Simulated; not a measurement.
## TiO2 with Sc replacing Ti — gradients around a point defect

Defect: Sc replacing Ti, cell charge -1, 36 atoms; a supercell of TiO2 (rutile type, P4_2/mnm) built from an entry of the Crystallography Open Database (COD), with the ions relaxed around the defect (PBE).

```cif
data_ScTi11O24
_symmetry_space_group_name_H-M 'Pmmm'
_symmetry_Int_Tables_number 47
_cell_length_a 6.4944
_cell_length_b 6.4944
_cell_length_c 8.8722
_cell_angle_alpha 90.000
_cell_angle_beta 90.000
_cell_angle_gamma 90.000
loop_
_atom_site_label
_atom_site_type_symbol
_atom_site_symmetry_multiplicity
_atom_site_Wyckoff_symbol
_atom_site_fract_x
_atom_site_fract_y
_atom_site_fract_z
Sc Sc 1 a 0.0000 0.0000 0.0000
Ti2 Ti 2 q 0.0000 0.0000 0.3339
Ti4 Ti 1 f 0.5000 0.5000 0.0000
Ti5 Ti 2 t 0.5000 0.5000 0.3339
Ti7 Ti 2 s 0.5000 0.0000 0.1656
Ti8 Ti 1 d 0.5000 0.0000 0.5000
Ti10 Ti 2 r 0.0000 0.5000 0.1682
Ti11 Ti 1 g 0.0000 0.5000 0.5000
O13 O 2 i 0.3122 0.0000 0.0000
O14 O 4 w 0.3053 0.0000 0.3345
O16 O 2 k 0.8041 0.5000 0.0000
O17 O 4 x 0.8019 0.5000 0.3354
O19 O 4 v 0.5000 0.3050 0.1666
O20 O 2 p 0.5000 0.3045 0.5000
O22 O 4 u 0.0000 0.7970 0.1792
O23 O 2 n 0.0000 0.8022 0.5000
```

One atom of each set is listed.

The numbers come from a DFT calculation (PBE, plane waves and PAW, scalar-relativistic, 420 eV cutoff, Γ-centred 3×3×2 k-points, Fermi–Dirac smearing 0.01 eV, cell charge -1).

C_Q = eQV_zz/h, which is 24.18 MHz for Q = 1 b and V_zz = 10²¹ V/m²; η = (V_xx − V_yy)/V_zz.

Moments used: Q(45Sc) = -220.0 mb; Q(17O) = -25.58 mb; Q(47Ti) = 302.0 mb.

The last gradient column comes from a run on the pure host: its own cell of 6 atoms at the same lattice, PBE, 7×7×11 k-points, ions relaxed with PBE. Small differences can come from the two k-meshes. Its pressure is 5 GPa.

Task: What gradients do the nuclei at and around the defect feel?

Result: The run is not spin-polarised.

| site | atoms alike | distance (Å) | V_zz (10²¹ V/m²) | η | C_Q (MHz) | V_zz (η) in the pure host |
| --- | --- | --- | --- | --- | --- | --- |
| Sc | 1 | 0.00 | 2.42 | 0.16 | -12.9 | Ti -1.99 (0.09) |
| O13 | 2 | 2.03 | -1.22 | 0.44 | 0.757 | 2.39 (1.00) |
| O22 | 4 | 2.07 | 2.01 | 0.53 | -1.24 | 2.39 (1.00) |
| Ti2 | 2 | 2.96 | 3.13 | 0.30 | 22.8 | -1.99 (0.09) |
| O16 | 2 | 3.49 | -2.57 | 0.96 | 1.59 | 2.39 (1.00) |
| Ti7 | 2 | 3.56 | -3.32 | 0.44 | -24.3 | -1.99 (0.09) |
| Ti10 | 2 | 3.57 | 2.64 | 0.85 | 19.3 | -1.99 (0.09) |
| Ti8 | 1 | 5.50 | -2.63 | 0.59 | -19.2 | -1.99 (0.09) |
| O20 | 2 | 5.84 | -2.73 | 0.89 | 1.69 | 2.39 (1.00) |

The nearest sites are listed, then the nearest (where missing) and the farthest of each element, and those where the tensor moves most: 9 of 16 sites, with |V_zz| up to 3.14 on the others.

Against the pure host, among the host's own atoms, the gradient tensor moves most on Ti10 at 3.57 Å, by 3.52 along its most changed direction (V_zz from -1.99 to 2.64, now along another axis); on O20, the farthest listed (5.84 Å), it moves by 0.34. On O13, Ti2, O16, Ti10 and O20 the largest value lies along another axis than in the host, so the two V_zz can't be compared directly.

The impurity has 6 O at 2.03–2.07 Å.

The defect repeats with the cell of 36 atoms, so it feels its images. O16, Ti7, Ti10, Ti8 and O20 lie about as near to a second image as to the first, so V_zz and η there (zeros too) aren't those beside a lone defect. The relaxation keeps the site symmetry mmm of the start, so the impurity can't leave its site; a start off the site could end lower. A uniform background compensates the cell's charge. The cell keeps the host's lattice, and with the defect in it the PBE pressure is 7 GPa (in a charged cell this depends on the convention for the mean potential). Where η is near 1 the sign of V_zz means little.

The relaxation (5 steps) took 3.8 min of wall time (3.8 min of CPU time) and 1 GiB at its peak, on 1 thread of Arm Neoverse V1 (aarch64; 8 cores open to the job, memory cap 3.0 GiB, no GPU), a shared host with a load of 0.7 a core.
